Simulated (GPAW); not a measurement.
Runs of GPAW 26.7.0 on Te. It takes space group P3_121 (No. 152, trigonal). The conventional cell has a = 4.454 Å, b = 4.454 Å, c = 5.924 Å, α = 90.00°, β = 90.00°, γ = 120.00°. Te (site symmetry 2) is surrounded by 2 Te at 2.86 Å. 

```csv
task,level,potentials or basis,cell,k mesh,smearing,band path,band points,optimizer,fmax,max steps,gap on the mesh (eV),pressure (GPa),largest force (eV/Å)
single point,PBE,"GPAW PAW data sets (gpaw-data 1.2.1), pw",as given,7 × 7 × 5,gaussian 0.016 eV,-,-,-,-,-,0.63,1.1,0.11
single point,PBE,"GPAW PAW data sets (gpaw-data 1.2.1), pw",as given,7 × 7 × 5,gaussian 0.025 eV,-,-,-,-,-,0.63,1.1,0.11
band structure,PBE,"GPAW PAW data sets (gpaw-data 1.2.1), pw",as given,7 × 7 × 5,fermi-dirac 0.05 eV,"GMKGALHA,LM,KH",80,-,-,-,-,1.1,0.11
band structure,LDA,"the program's PAW data sets (release 1.2.1) made for this functional, pw",as given,7 × 7 × 5,fermi-dirac 0.05 eV,"GMKGALHA,LM,KH",100,-,-,-,-,-2.4,0.01
relaxation of cell and atoms,PBE+D3(BJ),"GPAW PAW data sets (gpaw-data 1.2.1), pw",relaxed,5 × 5 × 3,fermi-dirac 0.05 eV,-,-,FIRE,0.02 eV/Å,100,(a),0.0,-
single point,PBE,"GPAW PAW data sets (gpaw-data 1.2.1), pw",as given,7 × 7 × 5,gaussian 0.026 eV,-,-,-,-,-,0.63,1.1,0.11
relaxation of cell and atoms,AM05,"PAW data sets generated in the run's folder for this functional, pw",relaxed to 10 GPa,5 × 5 × 3,fermi-dirac 0.05 eV,-,-,BFGS,0.01 eV/Å,60,0.52,10.0,-
single point,PBE,"GPAW PAW data sets (gpaw-data 1.2.1), pw",as given,7 × 7 × 5,gaussian 0.027 eV,-,-,-,-,-,0.63,1.1,0.11
```

Alike in all rows: no spin polarisation; cutoff (eV) 600.

Question: Estimate the missing entries.

Answer: (a) 0.71.

Caveats: spin-orbit coupling is left out, which moves the levels of the heavy elements; an odd mesh through Γ misses points on the zone boundary, where band edges often lie (some runs); the real-space grid changes only in steps as the cell moves (some runs).

A k mesh can miss the band edges, and the runs leave out spin-orbit coupling on Te.

Wall time of the runs with 3 atoms in the input: PBE single point (4 runs), 92 s to 1.7 min each; PBE band structure, 3.7 min; PBE+D3(BJ) cell relaxation, 3.8 min; LDA band structure, 4.1 min; AM05 cell relaxation, 4.7 min. They ran on one thread of Intel Xeon 6975P-C (Granite Rapids) or Intel Xeon Platinum 8488C (Sapphire Rapids). This isn't a like-for-like benchmark. The hosts were shared with other jobs, which can slow a run.
